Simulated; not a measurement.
# MnO2 (Pmmn): notebook

One crystal, MnO2, is run at these levels: PBEsol; tasks: single point.

All numbers are computed with an electronic-structure code; they aren't measurements. Logs are shortened: lines on timing, memory, paths and dates and some standing lists are left out, and cuts for length are marked.

## Step 1: The crystal as given

Symmetry: Pmmn, No. 59, orthorhombic system. Conventional cell: a = 2.904 Å, b = 3.845 Å, c = 6.164 Å, α = 90.00°, β = 90.00°, γ = 90.00°. Mn (site symmetry mm2) is surrounded by 6 O at 1.83 to 2.05 Å. O (site symmetry mm2) is surrounded by 2 Mn at 1.83 Å. O (site symmetry mm2) has 4 Mn at 1.98 to 2.05 Å as nearest neighbours.

Measurements of this composition are mostly on another form, of space group No. 136.

## Step 2: Single point, PBEsol

Contents of input.yaml:

```yaml
crystal:
  lattice:
    - [2.904158, 0.0, 0.0]
    - [0.0, 3.84481, 0.0]
    - [0.0, 0.0, 6.164264]
  atoms:
    - { symbol: Mn, position: [0.5, 0.5, 0.3433015] }
    - { symbol: Mn, position: [0.0, 0.0, 0.6566985] }
    - { symbol: O, position: [0.5, 0.0, 0.8375675] }
    - { symbol: O, position: [0.0, 0.5, 0.1624325] }
    - { symbol: O, position: [0.5, 0.0, 0.4217995] }
    - { symbol: O, position: [0.0, 0.5, 0.5782005] }
hamiltonian:
  xc: pbesol
  pseudopotentials: { kind: paw }
kpoints:
  mp_grid: { grid: [9, 7, 5] }
scf:
  occupations: { method: fermi_dirac, width: 0.05 }
output:
  forces: true
  stress: true
  eigenvalues: true
  write_density: true
  write_potential: true
  elf: true
  volumetric_format: npy
```

Potentials or basis: built-in PAW.

The run is started by

```bash
$ dft run input.yaml --threads 2 --pin off --max-ram 5632MiB --backend cpu --events-out ev --progress --plain --runs-dir out
```

The log of the run:

```text
Warning: RAYON_NUM_THREADS=2 ignored (pool sized by the plan → 2); use --threads N
Engine: dft, aarch64-unknown-linux-gnu
Pseudopotentials: kind: paw
Pseudopotential: Mn, paw, valence charge 15, recommended cutoff 420 eV (normal), Mn.paw
Pseudopotential: O, paw, valence charge 6, recommended cutoff 420 eV (normal), O.paw
Functional definition: PBEsol
  exchange = pbesol_x
  correlation = pbesol_c
Crystal: 6 atoms, lattice volume = 68.830 Å³
Basis set: ecut = 420 eV, 1337 PW (Γ), exchange–correlation on 40×54×90 points (8 copies of the dense FFT grid, shifted against one another)
Bands: 33, of which v1, the nominal top of the filled ones, is band 27 counted from 1 (26 counted from 0)
Symmetry: 8 space group operations
Space group: Pmmn (ITA 59), of the structure as read, at distance tolerance 4.1e-5 Å
k-points: 60 of 315
Non-local potential: Mn, projectors of the file, l = 0: 3, l = 1: 2, l = 2: 3, l = 3: 1
Non-local potential: O, projectors of the file, l = 0: 2, l = 1: 2, l = 2: 1
PAW form: soft (Blöchl's): semilocal exchange-correlation on the pseudo side does not see the compensation charge
PAW frozen core: Mn, regenerated for the run's functional, and the local potential with it (the file was generated under x = pbe(κ = 0.804, μ = 0.2195149727645171), c = pbe(β = 0.06672455060314922))
PAW frozen core: O, regenerated for the run's functional, and the local potential with it (the file was generated under x = pbe(κ = 0.804, μ = 0.2195149727645171), c = pbe(β = 0.06672455060314922))
PAW one-centre angular grid: Mn, 590 points (default); XC on 64 Gauss nodes
PAW one-centre angular grid: O, 110 points (default); XC on 64 Gauss nodes
Initial density: superposition of atomic densities (neutral atoms: chi_scale 0, normalization atom), corrected by the library's trained network
Initial wavefunctions: pseudopotential atomic-orbital guess
Functional: x = pbesol(κ = 0.804, μ = 0.12345679012345678), c = pbesol(β = 0.046)
SCF iter   1: F=—  HF=-9978.429182 eV  |F-HF|=—  |Δ(HF+E_count)|=         —  Δρ=4.19e-2  dr2=1.28e0  ethr=1.77e-3  ⟨swp⟩=6.7  Hψ=7812  notcnv=0
preconditioner: auto → LDOS  [metal: Δε(μ)=0.006 eV  Ē_g=7.849 eV  σ=0.050 eV  W_gap=0.03  n_scr=20 (ndim 8)  ℏωp=27.6 eV  f_vac=0.174  D(μ)=8.64/eV (n_scr^D=124)  β→1.0]
SCF iter   2: F=—  HF=-9978.394510 eV  |F-HF|=—  |Δ(HF+E_count)|=   3.47e-2  Δρ=4.30e-2  dr2=3.72e-1  ethr=1.77e-3  ⟨swp⟩=2.9  Hψ=4168  notcnv=0
SCF iter   3: F=—  HF=-9978.299834 eV  |F-HF|=—  |Δ(HF+E_count)|=   9.47e-2  Δρ=1.28e-2  dr2=5.31e-2  ethr=6.89e-4  ⟨swp⟩=2.2  Hψ=2568  notcnv=0
SCF iter   4: F=—  HF=-9978.295954 eV  |F-HF|=—  |Δ(HF+E_count)|=   3.88e-3  Δρ=6.15e-3  dr2=1.94e-2  ethr=9.83e-5  ⟨swp⟩=2.6  Hψ=3123  notcnv=0
SCF iter   5: F=—  HF=-9978.294804 eV  |F-HF|=—  |Δ(HF+E_count)|=   1.15e-3  Δρ=2.23e-3  dr2=1.51e-3  ethr=3.59e-5  ⟨swp⟩=1.1  Hψ=1983  notcnv=0
SCF iter   6: F=—  HF=-9978.294692 eV  |F-HF|=—  |Δ(HF+E_count)|=   1.12e-4  Δρ=7.35e-4  dr2=2.40e-4  ethr=2.80e-6  ⟨swp⟩=1.4  Hψ=2035  notcnv=0
SCF iter   7: F=—  HF=-9978.294690 eV  |F-HF|=—  |Δ(HF+E_count)|=   1.36e-6  Δρ=1.65e-4  dr2=1.37e-5  ethr=4.45e-7  ⟨swp⟩=2.2  Hψ=2777  notcnv=0
SCF iter   8: F=—  HF=-9978.294617 eV  |F-HF|=—  |Δ(HF+E_count)|=   7.31e-5  Δρ=8.50e-5  dr2=4.78e-6  ethr=2.55e-8  ⟨swp⟩=2.0  Hψ=2940  notcnv=0
SCF iter   9: F=—  HF=-9978.294617 eV  |F-HF|=—  |Δ(HF+E_count)|=   8.63e-8  Δρ=2.00e-5  dr2=3.12e-7  ethr=8.86e-9  ⟨swp⟩=2.3  Hψ=2370  notcnv=0
SCF iter  10: F=-9978.294617 eV  HF=-9978.294617 eV  |F-HF|=2.41e-8  |Δ(HF+E_count)|=   1.76e-8  Δρ=6.66e-6  dr2=2.93e-8  ethr=1.85e-10  ⟨swp⟩=8.2  Hψ=12511  notcnv=0
SCF 1 converged in 10 iterations: F = -9978.294617 eV  dr2 = 2.93e-8
SCF converged after 10 iterations
Free energy (F): -9978.294617 eV
Harris-Foulkes:  -9978.294617 eV  (|F-HF|=2.41e-8)
Internal energy: -9978.211656 eV  (E = F + TS)
E sigma→0 (E₀):  -9978.253136 eV
Entropy (-TS):   -0.082962 eV (-13.827 meV/atom)
Fermi energy:    7.612616 eV
--- Per-component energies (eV) ---
  E_band       = -746.111923
  E_kinetic    = 1289.712762
  E_local      = -7320.530290  (includes V_loc(G=0)·N_el)
  E_nonlocal   = 668.600761
  E_hartree    = 2994.984944
  E_xc         = -511.789007
  E_vxc        = -657.027251  (∫ρ·V_xc dr)
  E_paw        = -3136.563718  (= ΣΔE_a)
  E_vpaw       = -716.847180  (= ΣTr[D̂ρ^β])
  E_aug_tail   = 0.009462  (compensation charges beyond the density's cutoff)
  E_ewald      = -3963.117022
  E_core_change = 0.480452  (= ΣΔE_core)
  E_smearing   = -0.082962  (= −TS)
  E_closure    = -0.000000  (closes the sum)
  Σ components = -9978.294617   (vs F -9978.294617, Δ=0.00e0)
--- Forces (eV/Å), atoms counted from 1 ---
  atom   1  Mn     0.00000000    -0.00000000    -2.25987286
  atom   2  Mn    -0.00000000     0.00000000     2.25987286
  atom   3  O      0.00000000     0.00000000    -3.24929471
  atom   4  O     -0.00000000    -0.00000000     3.24929471
  atom   5  O     -0.00000000    -0.00000000     0.46984398
  atom   6  O      0.00000000     0.00000000    -0.46984398
  max |Σ_I F_I| component: 8.33e-16 eV/Å
--- Stress (GPa, compression-positive) ---
      -28.521233       0.000000       0.000000
        0.000000     -17.256747       0.000000
        0.000000       0.000000     -22.274856
  P = ⅓ Tr σ = -22.6843 GPa (-226.843 kbar)
--- Band table (eV; the first three rows and the last of 60) ---
  k-point 0: bands = ["-72.1575", "-72.1508", "-41.0613", "-41.0472", "-41.0093", "-40.9740", "-40.9682", "-40.9369", "-12.2873", "-10.5867", "-10.3781", "-10.3714", "0.8613", "1.6110", "1.7336", "2.1844", "2.6374", "4.0100", "4.0190", "4.1437", "4.3861", "4.7772", "5.0124", "5.6864", "6.6904", "7.1167", "7.5027", "7.6845", "8.3634", "8.7785", "8.8627", "9.2364", "10.3738"]
  k-point 1: bands = ["-72.1575", "-72.1508", "-41.0613", "-41.0472", "-41.0092", "-40.9740", "-40.9682", "-40.9369", "-12.2752", "-10.6452", "-10.4558", "-10.2488", "0.8615", "1.5534", "1.8781", "2.1981", "2.6085", "3.9796", "4.0170", "4.1713", "4.4253", "4.7731", "4.8509", "5.6765", "6.6908", "7.1162", "7.5139", "7.6799", "8.3402", "8.7980", "8.8329", "9.2674", "10.3338"]
  k-point 2: bands = ["-72.1575", "-72.1508", "-41.0613", "-41.0472", "-41.0092", "-40.9740", "-40.9682", "-40.9369", "-12.2548", "-10.7321", "-10.4723", "-10.1683", "0.8619", "1.5403", "2.0333", "2.2244", "2.5587", "3.9384", "4.1056", "4.2163", "4.4811", "4.5008", "4.7649", "5.6609", "6.6914", "7.1156", "7.5426", "7.6566", "8.3063", "8.8078", "8.8257", "9.3015", "10.2809"]
  k-point 59: bands = ["-72.1462", "-72.1459", "-41.1613", "-41.1607", "-40.9761", "-40.9748", "-40.9486", "-40.9476", "-10.7980", "-10.7265", "-10.2577", "-10.2449", "0.4728", "0.5650", "2.4115", "2.4452", "2.5546", "3.0354", "3.1252", "3.5435", "4.2692", "4.2741", "4.8603", "4.8879", "7.0059", "7.0110", "7.4461", "7.4513", "8.2451", "8.2645", "9.6406", "9.6742", "10.1257"]
```

It took 5.5 s on 2 threads of Arm Neoverse V2, shared host; peak memory 0.4 GiB.

What came out:

```
Free energy            : -9978.2946 eV
Pressure               : -22.7 GPa
Largest force          : 3.249 eV/Å
Band gap on the k mesh : none (metal or under the smearing width)
```

Forces in eV/Å, atoms in the order of the input:
```
Mn   0.000  0.000 -2.260
Mn   0.000  0.000  2.260
O    0.000  0.000 -3.249
O    0.000  0.000  3.249
O    0.000  0.000  0.470
O    0.000  0.000 -0.470
```

Levels at points of the mesh, in eV from the Fermi level:
```
           k point  band 24  band 25  band 26  band 27  band 28  band 29  band 30  band 31
(0.00, 0.00, 0.00)    -1.93    -0.92    -0.50    -0.11     0.07     0.75     1.17     1.25
```

Caveat: the pressure holds a Pulay correction of +0.8 GPa for the finite cutoff; the run has no spin polarisation; semilocal functionals often make such compounds metallic where correlation or magnetic order opens a gap, which also shifts bond lengths; the PAW data sets come from PBE, with cores solved anew for the run's functional, which leaves a small shift of forces and pressure; forces of over 1 eV/Å show positions far from the minimum, so gaps and moduli don't describe the material at rest. Spin polarisation is off, so any magnetic state and its effect on volume and gap are missing.

(Part 1 of 2 ends here.)
